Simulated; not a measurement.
# Ni3Pt (Pm-3m): single point with PBEsol

Aim: the single point of Ni3Pt with PBEsol.

All numbers are computed with an electronic-structure code; they aren't measurements. Logs are shortened: lines on timing, memory, paths and dates and some standing lists are left out, and cuts for length are marked.

### 1 The cell of the first run

It takes space group Pm-3m (No. 221, cubic). Conventional cell: a = 3.625 Å, b = 3.625 Å, c = 3.625 Å, α = 90.00°, β = 90.00°, γ = 90.00°. Around Pt (site symmetry m-3m) lie 12 Ni at 2.56 Å. Ni (site symmetry 4/mmm) has 4 Pt at 2.56 Å and 8 Ni at 2.56 Å as nearest neighbours.

The cell comes from a database or a generator and needn't be the stable form of this composition.

### 2 Single point, PBEsol, collinear spin, ferromagnetic start (strain_z_fixed_volume = 0)

File input.yaml:

```yaml
crystal:
  lattice:
    - [3.62456679, 0.0, 0.0]
    - [0.0, 3.62456679, 0.0]
    - [0.0, 0.0, 3.62456679]
  atoms:
    - { symbol: Pt, position: [0.0, 0.0, 0.0] }
    - { symbol: Ni, position: [0.5, 0.5, 0.0], spin: 1.0 }
    - { symbol: Ni, position: [0.0, 0.5, 0.5], spin: 1.0 }
    - { symbol: Ni, position: [0.5, 0.0, 0.5], spin: 1.0 }
kpoints:
  mp_grid: { grid: [7, 7, 7] }
scf:
  occupations: { method: fermi_dirac, width: 0.05 }
hamiltonian:
  xc: pbesol
  pseudopotentials: { kind: all_electron, lapw: { basis_error: 0.002 } }
magnetization:
  spin_polarized: true
output:
  forces: true
  stress: true
  eigenvalues: true
```

Potentials or basis: all-electron LAPW, scalar-relativistic.

Launch:

```console
$ dft run input.yaml --threads 4 --pin off --max-ram 12288MiB --backend cpu --events-out ev --progress --plain --runs-dir out
```

Log:

```text
Warning: RAYON_NUM_THREADS=4 ignored (pool sized by the plan → 4); use --threads N
LAPW: plane waves up to 8.643 Å⁻¹, error target 2.0e-3 eV per atom; small_component_spin mean_spin; Ni in spheres of 1.249 Å, 18 of its electrons in bands, Dirac shells []; Pt in spheres of 1.314 Å, 42 of its electrons in bands, Dirac shells [] (how accurate: hamiltonian.pseudopotentials.lapw.basis_error, Limitations)
Engine: dft, x86_64-unknown-linux-gnu
Pseudopotentials: kind: all_electron
Pseudopotential: Pt, LAPW, valence charge 42, lapw/all_electron/scalar/gaussian/Pt, Koelling and Harmon's equation, gaussian nucleus
Pseudopotential: Ni, LAPW, valence charge 18, lapw/all_electron/scalar/gaussian/Ni, Koelling and Harmon's equation, gaussian nucleus
Functional definition: PBEsol
  exchange = pbesol_x
  correlation = pbesol_c
Crystal: 4 atoms, lattice volume = 47.618 Å³
Basis set: ecut = 284.6103237086786 eV, 485 PW (Γ), exchange–correlation at level 2
Bands: 60, of which v1, the nominal top of the filled ones, is band 48 counted from 1 (47 counted from 0)
Symmetry: 48 space group operations
Space group: Pm-3m (ITA 221), of the structure as read, at distance tolerance 3.6e-5 Å
Magnetic group: BNS 221.92 (UNI 1594), of the structure as read, at distance tolerance 3.6e-5 Å
k-points: 20 of 343
Non-local potential: Pt, projectors of the file, none
Non-local potential: Ni, projectors of the file, none
Initial density: superposition of atomic densities (chi_scale 0.1, normalization cell)
Starting moments: Σ|m| = 3 μB on 3 of 4 sites
Initial wavefunctions: plane waves of lowest kinetic energy (no species holds an atomic orbital)
Functional: x = pbesol(κ = 0.804, μ = 0.12345679012345678), c = pbesol(β = 0.046)
iter 1 solved again at ethr=1.06e-2 eV; its pass at ethr=1.00e-1 eV (dr2=1.01e1 eV) is discarded
SCF iter   1: F=—  HF=-624865.081724 eV  |F-HF|=—  |Δ(HF+E_count)|=         —  Δρ=6.96e-2 (↑4.15e-2 ↓6.96e-2)  dr2=1.01e1  dr2_m=2.74e-1  M=1.403 μB ∫|m|=1.442 μB  β_m=0.30  ethr=1.06e-2  ⟨swp⟩=2.0  Hψ=15782  notcnv=0
Mixer restart at iter 1: flushing history
preconditioner: auto → Kerker (q_TF=auto, 3.066 Å⁻¹)  [metal: Δε(μ)=0.005 eV  Ē_g=11.077 eV  σ=0.050 eV  W_gap=0.02  n_scr=26 (ndim 8)  ℏωp=34.0 eV  f_vac=0.000  D(μ)=5.94/eV (n_scr^D=80)]
[... 21 lines left out ...]
Spin contamination: 0.0203 ħ² per cell (⟨S²⟩ above its minimum at these occupations)
Per-site moments (μB) at R_I (Å): [(0.2907964099593272, 1.3141738272152301), (0.6242986057880024, 1.2487818906663097), (0.6242986057880024, 1.2487818906663097), (0.6242986057880024, 1.2487818906663097)]
Free energy (F): -624862.793092 eV
Harris-Foulkes:  -624862.793092 eV  (|F-HF|=1.64e-8)
Internal energy: -624862.736976 eV  (E = F + TS)
E sigma→0 (E₀):  -624862.765034 eV
Entropy (-TS):   -0.056117 eV (-14.029 meV/atom)
Fermi energy:    21.539627 eV
--- Per-component energies (eV) ---
  E_band       = -4283.240116
  E_kinetic    = 694692.084715
  E_xc         = -14639.455125
  E_electrostatic = -1304915.366565  (all electrons and nuclei)
  E_smearing   = -0.056117  (= −TS)
  E_closure    = 0.000000  (closes the sum)
  E_atoms      = -624832.218081  (free atoms, spherical and without spin; not in F)
  Σ components = -624862.793092   (vs F -624862.793092, Δ=0.00e0)
  Basis errors (estimates in eV, not in F): energy 4.9e-4 per atom: plane waves 4.1e-4 (2.1e-4 summed), levels above the bands 7.5e-128, relativity 3.9e-8, radial functions 7.7e-5, core shells 5.5e-7; eigenvalues (radial functions only) 2.3e-6; not estimated: angular momenta, meshes, grids; target (lapw.basis_error) 2.0e-3; muffin-tin radii Ni 1.249 Å, Pt 1.314 Å
--- Forces (eV/Å), atoms counted from 1 ---
  atom   1  Pt    -0.00000000     0.00000000     0.00000000
  atom   2  Ni     0.00000000     0.00000000     0.00000000
  atom   3  Ni     0.00000000     0.00000000     0.00000000
  atom   4  Ni    -0.00000000    -0.00000000    -0.00000000
  max |Σ_I F_I| component: 1.54e-30 eV/Å
--- Stress (GPa, compression-positive) ---
       -5.036876       0.000000       0.000000
        0.000000      -5.036876       0.000000
        0.000000       0.000000      -5.036876
  P = ⅓ Tr σ = -5.0369 GPa (-50.369 kbar)
--- Band table (eV; the first three rows and the last of 40) ---
  k-point 0 ↑: bands = ["-281.6777", "-281.6777", "-281.6777", "-281.6478", "-281.6478", "-81.7137", "-81.6909", "-81.6909", "-77.1485", "-45.6466", "-45.6249", "-45.6249", "-45.6249", "-45.6071", "-45.6071", "-45.6071", "-42.2889", "-42.2889", "-42.2889", "-42.2387", "-42.2387", "-42.2387", "-42.1690", "-42.1690", "-42.1690", "-31.3402", "-31.3402", "-31.3402", "11.9492", "15.4767", "15.4767", "16.4338", "16.4338", "16.4338", "17.0868", "19.0050", "19.0050", "19.0050", "20.2470", "20.2470", "20.8897", "20.9957", "20.9957", "20.9957", "21.2725", "21.2725", "21.6512", "21.6512", "21.6512", "23.6435", "23.6435", "23.6435", "29.7418", "31.7929", "31.7929", "33.9101", "33.9101", "33.9101", "36.4035", "36.4035"]
  k-point 1 ↑: bands = ["-281.6777", "-281.6777", "-281.6777", "-281.6478", "-281.6478", "-81.7127", "-81.6919", "-81.6909", "-77.1485", "-45.6466", "-45.6249", "-45.6249", "-45.6249", "-45.6071", "-45.6071", "-45.6071", "-42.2859", "-42.2859", "-42.2842", "-42.2395", "-42.2395", "-42.2389", "-42.1738", "-42.1710", "-42.1710", "-31.3426", "-31.3404", "-31.3404", "12.2196", "15.6021", "15.6213", "16.5111", "16.5357", "16.5357", "17.1680", "18.9049", "19.0790", "19.0790", "20.1504", "20.2823", "20.5574", "20.5574", "20.7992", "20.9959", "21.1014", "21.1732", "21.1732", "21.1740", "21.6454", "22.5318", "24.6080", "24.6080", "30.2228", "31.5310", "32.7851", "33.7981", "33.7981", "33.7992", "35.3143", "36.0558"]
  k-point 2 ↑: bands = ["-281.6777", "-281.6777", "-281.6777", "-281.6478", "-281.6478", "-81.7100", "-81.6946", "-81.6909", "-77.1485", "-45.6466", "-45.6249", "-45.6249", "-45.6249", "-45.6071", "-45.6071", "-45.6071", "-42.2782", "-42.2782", "-42.2718", "-42.2422", "-42.2422", "-42.2394", "-42.1866", "-42.1759", "-42.1759", "-31.3480", "-31.3409", "-31.3409", "12.9842", "15.8740", "15.9167", "16.7132", "16.8287", "16.8287", "17.4054", "18.6513", "19.2704", "19.2704", "19.5814", "19.5814", "19.8808", "20.3693", "20.5130", "20.5422", "20.6721", "20.6721", "20.7834", "20.9889", "20.9964", "21.6333", "26.3372", "26.3372", "30.5626", "30.9939", "32.4825", "32.4825", "33.2226", "33.6368", "35.9030", "36.8353"]
  k-point 19 ↓: bands = ["-281.6466", "-281.6466", "-281.6466", "-281.6238", "-281.6238", "-80.9138", "-80.9127", "-80.9127", "-76.9693", "-45.5965", "-45.5816", "-45.5816", "-45.5816", "-45.5690", "-45.5690", "-45.5690", "-41.5326", "-41.5311", "-41.5311", "-41.5251", "-41.4395", "-41.4395", "-41.4388", "-41.3924", "-41.3924", "-31.1328", "-31.1322", "-31.1322", "15.6982", "15.8056", "15.8056", "16.7245", "18.4496", "18.4496", "19.4195", "19.5947", "19.5947", "19.7151", "19.7151", "19.8264", "20.2875", "20.4299", "20.4478", "20.4478", "21.5481", "21.5909", "21.5909", "21.8330", "21.8330", "22.5053", "22.5053", "22.5739", "26.9013", "28.4340", "28.4340", "29.1196", "40.0724", "40.0724", "40.6331", "41.0044"]
```

Wall time 13 s (4 threads of AMD EPYC 7R43 (Zen 3), shared host); peak memory 0.69 GiB.

Results:

```yaml
Free_energy: -624862.7931 eV
Pressure: -5.0 GPa
Band_gap_on_the_k_mesh: none (metal or under the smearing width)
Net_moment: 2.08 μB per cell
Absolute_moment: 2.34 μB per cell
Site_moments: Pt +0.29; Ni +0.62 μB
```
